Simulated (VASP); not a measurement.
Runs of VASP 6.6.1 on SrOsO3. It takes space group Pm-3m (No. 221, cubic). The conventional cell has a = 4.090 Å, b = 4.090 Å, c = 4.090 Å, α = 90.00°, β = 90.00°, γ = 90.00°. Sr (site symmetry m-3m) has 12 O at 2.89 Å as nearest neighbours. Around Os (site symmetry m-3m) lie 6 O at 2.04 Å. O (site symmetry 4/mmm) is surrounded by 2 Os at 2.04 Å. The cell comes from a database or a generator and needn't be the stable form of this composition.

```csv
cell,gap on the mesh (eV),pressure (GPa)
"Pm-3m, 13.68 Å³/atom",none,(a)
"Pm-3m, 11.77 Å³/atom",none,17.3
"Pm-3m, 12.41 Å³/atom",none,4.6
"Pm-3m, 12.09 Å³/atom",none,10.5
```

Alike in all rows: task single point; level PBE; potentials or basis VASP PAW PBE potentials, release 64 (Sr_sv, Os, O); no spin polarisation; k mesh 6 × 6 × 6; cutoff (eV) 520; smearing methfessel-paxton 0.15 eV.

Q: Fill in the values left out.

A: (a) -12.0.

Caveats: so large a pressure means that the cell lies far from this level's equilibrium, or that cutoff or potentials fall short (some runs).

A k mesh can miss the band edges, and the runs leave out spin-orbit coupling on Os, Sr.

A gap of «none» marks a metal or a gap under the smearing width.

Time and hardware: 4 timed runs behind this (PBE single point; inputs of 5 atoms) needed 30 to 79 s of wall time each, on one MPI rank of Intel Xeon Platinum 8259CL (Skylake/Cascade Lake). Launch command: `mpirun -np 1 vasp_std > vasp.out`. The hosts were shared with other jobs, which can slow a run.
